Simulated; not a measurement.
# BeSe: the effect of functional

BeSe:

```
Se Be
1.0
     0.00000    2.53500    2.53500
     2.53500    0.00000    2.53500
     2.53500    2.53500    0.00000
Se Be
1 1
Direct
  0.75000 0.75000 0.75000
  0.00000 0.00000 0.00000
```

Alike in all runs:

| Property | Result |
| --- | --- |
| Program | unnamed code |
| Task | single point |
| Potentials or basis | all-electron PAW datasets made for the crystal |
| k mesh | 6 × 6 × 6 |
| Occupations | fermi-dirac, width 0.05 eV |
| Spin | no spin polarisation |

```tsv
functional	cutoff	gap on the mesh (eV)	pressure (GPa)
PBEsol	220 eV (chosen from the basis error)	2.39	3.0
HSE06	380 eV (chosen from the basis error)	?	?
PBE0	380 eV (chosen from the basis error)	4.05	4.0
```

Task: What does the run with functional HSE06 give?

Result: gap on the mesh 3.36 eV; pressure 4.0 GPa.

A k mesh can miss the band edges.

The runs don't all hold the same shells in valence.

Timing: 3 timed runs behind this (inputs of 2 atoms) took 4.3 to 97 s of wall time each, on 1 to 2 threads of Intel Xeon at 2.5 GHz (Skylake/Cascade Lake) or Intel Xeon at 2.7 GHz. The hosts were shared with other jobs. The program was a development build.
